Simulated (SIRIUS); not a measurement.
MgTe:

```
Te Mg
1.0
     4.52000    0.00000    0.00000
    -2.26000    3.91443    0.00000
     0.00000    0.00000    7.33000
Te Mg
2 2
Direct
  0.66667 0.33333 0.88500
  0.33333 0.66667 0.38500
  0.66667 0.33333 0.50000
  0.33333 0.66667 0.00000
```

Base run:

- Program: SIRIUS 7.12.0
- Functional: LDA
- Potentials or basis: all-electron FP-LAPW
- Cutoff: 158 eV
- Basis: apw+lo standard
- k mesh: 7 × 7 × 4
- Occupations: fermi-dirac, width 0.05 eV
- Spin: no spin polarisation

Its results: band gap on the k mesh 2.32 eV, direct; largest force 0.220 eV/Å.

**Question.** The run is repeated on the same cell with these changes: functional from LDA to PBEsol. What comes out?

**Answer.** Band gap on the k mesh 2.43 eV, direct; largest force 0.225 eV/Å.

Caveats: spin-orbit coupling is left out, which moves the levels of the heavy elements.

Wall time of the runs with 4 atoms in the input: LDA band structure, 4.2 min; PBEsol band structure, 5 min. They ran on one thread of Arm Neoverse V2. This isn't a like-for-like benchmark. The hosts were shared, so the times are rough.
